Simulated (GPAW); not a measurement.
Write an ASE script for GPAW 26.7.0 that does the following.

```yaml
Task: single point
Functional: PBE
Potentials_or_basis: GPAW PAW data sets (gpaw-data 1.2.1)
Cutoff: 800 eV
Basis: pw
k_mesh: 10 × 10 × 10
Occupations: gaussian, width 0.018 eV
Spin: no spin polarisation
Maxiter: 150
```

The structure of SiC (Moissanite 3C) lies in SiC.xyz:

```xyz
2
Lattice="0.0000000000 2.1790000000 2.1790000000 2.1790000000 0.0000000000 2.1790000000 2.1790000000 2.1790000000 0.0000000000" Properties=species:S:1:pos:R:3 pbc="T T T"
Si     0.0000000000      0.0000000000      0.0000000000
C      3.2685000000      3.2685000000      3.2685000000
```

One way to write it, as run:

run.py

```python
from ase.dft.bandgap import bandgap
from ase.io import read, write
from ase.units import GPa
from gpaw import GPAW, PW

atoms = read('SiC.xyz')

calc = GPAW(mode=PW(800),
            xc='PBE',
            kpts={'size': (10, 10, 10), 'gamma': True},
            occupations={'name': 'methfessel-paxton', 'order': 0, 'width': 0.018000000000000002},
            nbands=11,
            convergence={'density': 1e-05, 'energy': 1e-05},
            maxiter=150,
            txt='gpaw.txt')
atoms.calc = calc
energy = atoms.get_potential_energy()
forces = atoms.get_forces()
stress = atoms.get_stress()
calc.write('gs.gpw')
write('result.traj', atoms)
print(f'Energy: {energy:.6f} eV')
print('Forces (eV/A):')
print(forces.round(4))
print('Stress (GPa):', (stress / GPa).round(3))
print('Fermi level:', round(calc.get_fermi_level(), 4), 'eV')
print(f'Gap: {bandgap(calc)[0]:.4f} eV, direct: {bandgap(calc, direct=True)[0]:.4f} eV')
```

Potentials or basis: GPAW PAW data sets (gpaw-data 1.2.1), pw.

Command:

```bash
$ OMP_NUM_THREADS=1 python run.py
```

It gave:

```
Pressure               : 4.5 GPa
Band gap on the k mesh : 1.35 eV, indirect (least direct gap 4.54 eV)
```

It took 9.7 s on 1 thread of Intel(R) Xeon(R) Platinum 8488C (Sapphire Rapids), on a shared host, peak memory 0.15 GiB.
